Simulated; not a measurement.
# BW2: the cost of one run

Program: an electronic-structure code. Level of theory: DFT PBE, scalar-relativistic, plane waves, PAW. These are calculated values, not measurements.

15 further runs of the same task are left out: 15 set aside as unsound or not needed.

## Step 1: Starting point

The structure is tetragonal, space group I4/mcm (No. 140). The conventional cell has a = 5.580 Å, b = 5.580 Å, c = 4.790 Å, α = 90.00°, β = 90.00°, γ = 90.00°. B (site symmetry 422) is surrounded by 8 W at 2.39 Å and 2 B at 2.40 Å. W (site symmetry m2m) has 4 B at 2.39 Å and 3 W at 2.69 to 2.71 Å as nearest neighbours.

As a file:

```xyz
6
Lattice="-2.7900 2.7900 2.3952 2.7900 -2.7900 2.3952 2.7900 2.7900 -2.3952" Properties=species:S:1:pos:R:3 pbc="T T T"
B     0.0000    0.0000    1.1976
B     0.0000    0.0000    3.5927
W     0.9493    3.7393    0.0000
W     1.8407    0.9493    0.0000
W     1.8407   -0.9493    2.3952
W     0.9493    1.8407    2.3952
```

It is the result of an earlier relaxation at this level (volume 12.43 Å³/atom; gap on the mesh: none (metal)).

## Step 2: Plan of the line

The energy is mapped over volume and the cell's shape.

- volume per atom: 7 values from 10.94 to 13.92 Å³
- c/a of the conventional cell: 7 values from 0.792 to 0.930

Nothing else is relaxed (fractional coordinates fixed). Energies count from the relaxed crystal. Points are written as (first, second).

## Step 3: Point (10.94 Å³, 0.882)

File input.yaml:

```yaml
crystal:
  lattice:
    - [-2.6499404374, 2.6499404374, 2.3364524837]
    - [2.6499404374, -2.6499404374, 2.3364524837]
    - [2.6499404374, 2.6499404374, -2.3364524837]
  atoms:
    - { symbol: B, position: [0.25, 0.25, 0.0] }
    - { symbol: B, position: [0.75, 0.75, 0.0] }
    - { symbol: W, position: [0.6701260166, 0.1701260166, 0.8402520332] }
    - { symbol: W, position: [0.1701260166, 0.3298739834, 0.5] }
    - { symbol: W, position: [0.3298739834, 0.8298739834, 0.1597479667] }
    - { symbol: W, position: [0.8298739834, 0.6701260166, 0.5] }
basis:
  ecutwfc: 520.0
kpoints:
  mp_grid: { grid: [12, 12, 12] }
hamiltonian:
  xc: pbe
  pseudopotentials: { kind: paw }
scf:
  occupations: { method: gaussian, width: 0.15 }
output:
  forces: true
  stress: true
  eigenvalues: true
```

Run with:

```console
$ dft run input.yaml --threads 4 --pin off --max-ram 8192MiB --backend cpu --events-out ev --progress --plain --runs-dir out
```

Q: Estimate wall time and peak memory on 4 threads of Arm Neoverse N1, shared host.

About 12 s, with a peak of 0.67 GiB.
